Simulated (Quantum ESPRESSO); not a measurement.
B2W:

```
W B
1.0
     3.02000    0.00000    0.00000
    -1.51000    2.61540    0.00000
     0.00000    0.00000    3.05000
W B
1 2
Direct
  0.00000 0.00000 0.00000
  0.66667 0.33333 0.50000
  0.33333 0.66667 0.50000
```

Base run:

```yaml
Program: Quantum ESPRESSO 7.5
Functional: PBEsol
Potentials_or_basis: GBRV 1.5 PBEsol
Cutoff: 762 eV
Density_cutoff: 6095 eV
k_mesh: 10 × 10 × 9
Occupations: fermi-dirac, width 0.05 eV
Spin: no spin polarisation
```

Its results: band gap on the k mesh none (metal or under the smearing width); pressure 30.5 GPa.

Problem. The run is repeated on the same cell with these changes: functional from PBEsol to LDA; potentials or basis from GBRV 1.5 PBEsol to GBRV 1.5 LDA. What comes out?

Solution. Band gap on the k mesh none (metal or under the smearing width); pressure 23.7 GPa.

Caveats: the pressure on the cell as given is tens of GPa (some runs); so large a pressure means that the cell lies far from this level's equilibrium, or that cutoff or potentials fall short (some runs); spin-orbit coupling is left out, which moves the levels of the heavy elements (some runs).

Wall times with 3 atoms in the input: PBEsol single point, 16 s; LDA band structure, 23 s. They ran on 2 MPI ranks of Arm Neoverse V1. The times give a sense of scale, and aren't a controlled comparison. The hosts were shared with other jobs, which can slow a run.
